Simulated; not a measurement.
Theory: DFT PBE, scalar-relativistic, plane waves, PAW. All cells share a 420 eV cutoff and Γ-centred k meshes spaced about 0.3 Å⁻¹ or finer (0.25 for metals, 2π included). No spin polarisation.

A is a structure of YSF on record, a cell as deposited in COD. B is the lowest cell that a search over 33 trial structures found without seeing A, relaxed at this level.

A.

Space group P6_3/mmc (No. 194). a = 4.051 Å, b = 4.051 Å, c = 16.670 Å, α = 90.00°, β = 90.00°, γ = 120.00°
| atom | site | symmetry | x | y | z |
| --- | --- | --- | --- | --- | --- |
| Y | 2c | -6m2 | 0.3333 | 0.6667 | 0.2500 |
| Y | 2a | -3m. | 0.0000 | 0.0000 | 0.0000 |
| S | 4f | 3m. | 0.3333 | 0.6667 | 0.0852 |
| F | 2d | -6m2 | 0.3333 | 0.6667 | 0.7500 |
| F | 2b | -6m2 | 0.0000 | 0.0000 | 0.2500 |

B.

Space group P4/nmm:1 (No. 129). a = 3.789 Å, b = 3.789 Å, c = 6.868 Å, α = 90.00°, β = 90.00°, γ = 90.00°
| atom | site | symmetry | x | y | z |
| --- | --- | --- | --- | --- | --- |
| Y | 2c | 4mm | 0.0000 | 0.5000 | 0.7714 |
| S | 2c | 4mm | 0.0000 | 0.5000 | 0.3566 |
| F | 2a | -4m2 | 0.0000 | 0.0000 | 0.0000 |

Problem. Relax A in the same way. Is it the structure of B, and which is lower?

Solution. The two differ. A relaxes to P6_3/mmc (No. 194), 23 meV/atom higher than B; its volume changes by 1.5 % to 20.05 Å³/atom. The search missed it. A cell on record that lies higher can be a polymorph of other temperatures or pressures, or show the functional's error.

Some structure types and database cells were kept out of the candidates from the start, so a known form may be missing.

Of two of the runs behind this (PBE cell relaxation; inputs of 6 to 12 atoms), the shorter took 38 s of wall time and the longer 94 s, on one thread of Arm Neoverse V2. Launch command: `dft run input.yaml --threads 1 --pin off --max-ram 2560MiB --backend cpu --events-out ev --progress --plain --runs-dir out`. The hosts were shared with other jobs. The program was a development build.
